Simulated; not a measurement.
This run on Cu2S needs a look.

Contents of input.yaml:

```yaml
crystal:
  lattice:
    - [0.0, 2.9088869952, 2.9088869952]
    - [2.9088869952, 0.0, 2.9088869952]
    - [2.9088869952, 2.9088869952, 0.0]
  atoms:
    - { symbol: Cu, spin: 0.599, spin_axis: [0.346, 0.346, 0.346], position_ang: [1.454443498, 1.454443498, 1.454443498] }
    - { symbol: Cu, spin: 0.599, spin_axis: [-0.346, -0.346, -0.346], position_ang: [4.363330493, 4.363330493, 4.363330493] }
    - { symbol: S, position_ang: [0.0, 0.0, 0.0] }
hamiltonian:
  xc: pbesol
  pseudopotentials: { kind: nc, accuracy: stringent, xc_functional: pbesol }
  dispersion: d4
  hubbard:
    sites: [{ species: Cu, l: d, u_eff: 5.0 }]
    projectors: all-electron-atomic
magnetization:
  noncollinear: true
  spin_orbit: false
kpoints:
  mp_grid: { grid: [8, 8, 8] }
scf:
  occupations: { method: fermi_dirac, width: 0.05 }
  max_iter: 50
output:
  forces: true
  stress: true
  eigenvalues: true
ENCUT: 0.3
```

Potentials or basis: PseudoDojo PBEsol stringent.

Command:

```bash
$ dft run input.yaml --threads 2 --pin off --max-ram 5120MiB --backend cpu --events-out ev --progress --plain --runs-dir out
```

Output:

```text
Error: YAML parse error: error: line 29 column 1: unknown field `ENCUT`, expected one of crystal, accuracy, basis, kpoints, hamiltonian, magnetization, projection, total_charge, correlation, batch, efield, external_charges, scf, relax, neb, saddle, md, ramp, phonons, dielectric, real_time, elastic, magnetic_configurations, gw, evaluate, workflow, output, checkpoint, execution
  --> <input>:29:1
   |
27 |   stress: true
28 |   eigenvalues: true
29 | ENCUT: 0.3
   | ^ unknown field `ENCUT`, expected one of crystal, accuracy, basis, kpoints, hamiltonian, magnetization, projection, total_charge, correlation, batch, efield, external_charges, scf, relax, neb, saddle, md, ramp, phonons, dielectric, real_time, elastic, magnetic_configurations, gw, evaluate, workflow, output, checkpoint, execution
```

Problem. How did it end, and where is the flaw?

Solution. The input was rejected before any iteration. The input holds a flaw that was put in on purpose: a keyword of another program (ENCUT = 0.3).

Run time: the PBEsol+D4+U single point behind this (3 atoms in its input) lasted 0.02 s of wall time on 2 threads of Arm Neoverse N1. The host was shared with other jobs. The program was a development build.
